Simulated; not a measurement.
Space group I-4 (No. 82). a = 4.437 Å, b = 4.437 Å, c = 6.708 Å, α = 90.00°, β = 90.00°, γ = 90.00°
```csv
atom,site,symmetry,x,y,z
B,2c,-4..,0.0000,0.5000,0.2500
P,2a,-4..,0.0000,0.0000,0.0000
O,8g,1,0.1323,0.2588,0.1270
```

Equation of state of this BPO$_{4}$ structure (not necessarily the ground state), with shape and atoms relaxed at each volume where symmetry leaves them free. Computed with an electronic-structure code, DFT PBE, scalar-relativistic, plane waves, PAW.

Cutoff 420 eV; k points 8×8×8 on the computed 6-atom cell (Γ-centred); Gaussian smearing, width 0.02 eV; no spin polarisation.

| V (Å³/atom) | E − E(largest V) (meV/atom) | P (GPa) | gap on mesh (eV) |
| --- | --- | --- | --- |
| 9.685 | 14.59 | 8.53 | 7.67 |
| 10.015 | -0.13 | 5.95 | 7.56 |
| 10.345 | -9.96 | 3.70 | 7.46 |
| 10.675 | -15.46 | 1.74 | 7.36 |
| 11.006 | -17.14 | 0.00 | 7.26 |
| 11.336 | -15.42 | -1.62 | 7.16 |
| 11.666 | -10.66 | -3.03 | 7.04 |
| 12.106 | 0.00 | -4.75 | 6.84 |

Fit a third-order Birch–Murnaghan equation to E(V).

V0 = 11.00 Å³/atom, B0 = 56 GPa, B0' = 2.8.

Wall times with 6 atoms in the input, where recorded: PBE cell relaxation, 62 s; PBE fixed-volume relaxation (7 runs), 87 s to 2.1 min each. They ran on one thread of Arm Neoverse V1. This isn't a like-for-like benchmark. The hosts were shared, and the program was a development build.
